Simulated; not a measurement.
Space group P-6m2 (No. 187). a = 3.399 Å, b = 3.399 Å, c = 3.451 Å, α = 90.00°, β = 90.00°, γ = 120.00°
| atom | site | symmetry | x | y | z |
| --- | --- | --- | --- | --- | --- |
| Hf | 1a | -6m2 | 0.0000 | 0.0000 | 0.0000 |
| S | 1f | -6m2 | 0.6667 | 0.3333 | 0.5000 |

Equation of state of this HfS structure (not necessarily the ground state), with shape and atoms relaxed at each volume where symmetry leaves them free. It has no gap at any of these volumes. All numbers below come from an electronic-structure code, DFT PBE, scalar-relativistic, plane waves, PAW.

Settings: cutoff 420 eV, Γ-centred mesh 12×12×12 on the computed 2-atom cell, Gaussian smearing of 0.10 eV; no spin polarisation.

| V (Å³/atom) | E − E(largest V) (meV/atom) | P (GPa) |
| --- | --- | --- |
| 15.189 | 76.44 | 24.91 |
| 15.707 | 8.74 | 17.16 |
| 16.225 | -35.75 | 10.52 |
| 16.743 | -60.38 | 4.85 |
| 17.261 | -68.01 | 0.00 |
| 17.779 | -61.13 | -4.15 |
| 18.296 | -41.86 | -7.68 |
| 18.987 | 0.00 | -11.60 |

Q: Fit a third-order Birch–Murnaghan equation to E(V).

A: V0 = 17.26 Å³/atom, B0 = 149 GPa, B0' = 4.2.

Spin-orbit coupling is left out, which matters for the bands of heavy elements.

Wall time of the runs with 2 atoms in the input, where recorded: PBE fixed-volume relaxation (4 runs), 33 to 45 s each on one thread of Intel Xeon at 2.7 GHz; PBE cell relaxation, 92 s on one thread of AMD EPYC 7571. Each time covers all that its run computed. The hosts were shared with other jobs. The program was a development build.
